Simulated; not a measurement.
Input of a run:

The input input:

```
crystal:
  lattice:
    - [1.965109438, 1.134556463, 6.4172648725]
    - [-1.965109438, 1.134556463, 6.4172648725]
    - [0.0, -2.269112926, 6.4172648725]
  atoms:
    - { symbol: As, position: [0.87506653, 0.87506653, 0.87506653] }
    - { symbol: Ga, position: [0.49750896, 0.49750896, 0.49750896] }
    - { symbol: Ga, position: [0.0024443, 0.0024443, 0.0024443] }
    - { symbol: P, position: [0.37498022, 0.37498022, 0.37498022] }
hamiltonian:
  xc: hse06
  pseudopotentials: { kind: paw }
kpoints:
  mp_grid: { grid: [6, 6, 6] }
  band_path:
    path:
      - [[0.0, 0.0, 0.0], [0.5, 0.0, 0.0], [0.5, 0.1875049068, -0.1875049068]]
      - [[0.8124950932, 0.5, 0.1875049068], [0.5, 0.5, 0.5], [0.0, 0.0, 0.0], [0.3437524534, 0.0, -0.3437524534]]
      - [[0.6562475466, 0.3437524534, 0.0], [0.5, 0.5, 0.0], [0.6562475466, 0.6562475466, 0.1875049068], [0.5, 0.5, 0.5]]
      - [[0.5, 0.0, 0.0], [0.8124950932, 0.3437524534, 0.3437524534]]
    npoints: 4
scf:
  occupations: { method: fermi_dirac, width: 0.05 }
  n_extra_bands: 10
output:
  forces: true
  stress: true
  eigenvalues: true
  fatbands: false
```

Question: Estimate the largest force.

Answer: 0.027 eV/Å.

Question: Estimate the band gap on the k mesh.

Answer: 1.86 eV, direct.

Levels at the corners of the path, in eV from the valence-band top:
| point | band 20 | band 21 | band 22 | band 23 | band 24 | band 25 | band 26 | band 27 |
| --- | --- | --- | --- | --- | --- | --- | --- | --- |
| Γ | -1.41 | -0.11 | 0.00 | 0.00 | 1.86 | 2.11 | 4.50 | 4.50 |
| L | -3.66 | -3.49 | -2.55 | -2.04 | 2.74 | 3.19 | 5.63 | 5.69 |
| B1 | -4.31 | -4.03 | -2.51 | -2.28 | 3.18 | 3.36 | 6.09 | 6.48 |
| B | -4.31 | -4.03 | -2.51 | -2.28 | 3.18 | 3.36 | 6.09 | 6.48 |
| Z | -1.15 | -1.15 | -0.48 | -0.48 | 2.29 | 2.78 | 5.23 | 5.23 |
| Γ | -1.41 | -0.11 | 0.00 | 0.00 | 1.86 | 2.11 | 4.50 | 4.50 |
| X | -4.48 | -3.93 | -2.64 | -2.25 | 2.91 | 4.41 | 5.07 | 6.43 |
| Q | -4.48 | -3.93 | -2.64 | -2.25 | 2.91 | 4.41 | 5.07 | 6.43 |
| F | -3.05 | -3.02 | -1.31 | -1.27 | 1.96 | 2.07 | 2.39 | 5.42 |
| P1 | -3.11 | -2.95 | -2.04 | -1.43 | 2.16 | 2.61 | 2.84 | 5.23 |
| Z | -1.15 | -1.15 | -0.48 | -0.48 | 2.29 | 2.78 | 5.23 | 5.23 |
| L | -3.66 | -3.49 | -2.55 | -2.04 | 2.74 | 3.19 | 5.63 | 5.69 |
| P | -3.11 | -2.95 | -2.04 | -1.43 | 2.16 | 2.61 | 2.84 | 5.23 |

Caveat: the PAW data sets come from PBE, with cores solved anew for the run's functional, which leaves a small shift of forces and pressure.

A run of the HSE06 band structure behind this (4 atoms in its input) took 3.1 min on one NVIDIA H100 GPU, with 2 threads of AMD EPYC 7R13 (Zen 3). The host was shared with other jobs. The program was a development build.
